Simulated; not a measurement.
A crystal of composition WBr6 at more than one level of theory

Plane-wave PAW calculations, scalar-relativistic unless spin-orbit coupling is named; Γ-centred meshes, relaxations with the symmetry kept. Pressure is positive in compression. No spin polarisation at the first level.

Cutoff 420 eV; k points 6×6×6 on the computed 7-atom cell (Γ-centred); Gaussian smearing, width 0.02 eV; no spin polarisation.

Structure relaxed with PBE+D3(BJ):

```
CELL_PARAMETERS angstrom
3.19570 1.84504 5.81923
-3.19570 1.84504 5.81923
0.00000 -3.69008 5.81923
ATOMIC_POSITIONS crystal
W 0.00000 0.00000 0.00000
Br 0.23552 0.60446 0.91572
Br 0.91572 0.23552 0.60446
Br 0.60446 0.91572 0.23552
Br 0.76448 0.39554 0.08428
Br 0.08428 0.76448 0.39554
Br 0.39554 0.08428 0.76448
```

```
     level cell cutoff (eV) k mesh primitive cell V (Å³/atom) P (GPa; residual where relaxed) gap on mesh (eV)
PBE+D3(BJ) relaxed          420   6×6×6  a = 6.89 Å, b = 6.89 Å, c = 6.89 Å, α = 55.26°, β = 55.26°, γ = 55.26°         29.4                             0.00              0.76
    PBEsol relaxed          420   6×6×6  a = 6.86 Å, b = 6.86 Å, c = 6.86 Å, α = 55.66°, β = 55.66°, γ = 55.66°         29.3                             0.01              0.73
```

Spin-orbit coupling is left out.

Cost: 2 runs of about 2.8 core-minutes in all, on Arm Neoverse V2 (shared hosts).